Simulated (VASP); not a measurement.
# HfTe2: single point with PBE0

Crystal: HfTe2.

```
CELL_PARAMETERS angstrom
3.99240 0.00000 0.00000
-1.99620 3.45752 0.00000
0.00000 0.00000 7.03236
ATOMIC_POSITIONS crystal
Hf 0.00000 0.00000 0.00000
Te 0.66667 0.33333 0.75270
Te 0.33333 0.66667 0.24730
```

The cell is a database's computed one.

* Program: VASP 6.6.1
* Task: single point
* Functional: PBE0
* Potentials or basis: VASP PAW PBE potentials, release 64 (Hf_pv, Te)
* Cutoff: 520 eV
* k mesh: 4 × 4 × 2
* Occupations: fermi-dirac, width 0.025 eV
* Spin: no spin polarisation
* Dipole correction: no
* Exchange at q = 0: truncated
* Grid for exact exchange (PRECFOCK): Normal
* Further INCAR settings: ALGO = Normal; EDIFF = 1e-06; NBANDS = 18

| Quantity | Value |
| --- | --- |
| Pressure | -0.8 GPa |
| Largest force | 0.010 eV/Å |
| Band gap on the k mesh | none (metal or under the smearing width) |

Forces in eV/Å, atoms in the order of the input:
```
Hf   0.000  0.000  0.000
Te   0.000  0.000  0.010
Te   0.000  0.000 -0.010
```

Stress tensor (GPa, compression positive):
```
-0.98  0.00  0.00
 0.00 -0.98  0.00
 0.00  0.00 -0.31
```

Levels at points of the mesh, in eV from the Fermi level:
```
           k point  band 7  band 8  band 9  band 10  band 11  band 12  band 13  band 14  band 15  band 16
(0.00, 0.00, 0.00)   -3.27   -3.27   -1.00     0.17     0.17     1.41     1.41     1.46     4.65     4.65
(0.50, 0.00, 0.00)   -4.70   -3.67   -3.38    -3.29    -2.22     0.48     3.07     3.11     4.13     5.27
(0.00, 0.00, 0.50)   -3.20   -3.20   -3.19    -0.44    -0.44     1.42     1.42     1.95     5.07     5.07
(0.50, 0.00, 0.50)   -5.17   -3.65   -3.42    -2.28    -1.96    -0.02     3.09     3.12     4.48     4.50
```

Run time: 4.2 min on 1 thread of Intel(R) Xeon(R) 6975P-C (Granite Rapids) (shared host), peak memory 0.23 GiB.

Caveat: the k mesh is coarse (spacing up to 0.45 Å⁻¹), so the values aren't converged, least of all with exact exchange; the PAW data sets were made with another functional, which shifts forces and pressure a little; this functional lacks dispersion, which binds the layers, so the pressure and a relaxed spacing across them are unreliable. Spin-orbit coupling is left out, which matters for the levels of Hf, Te.
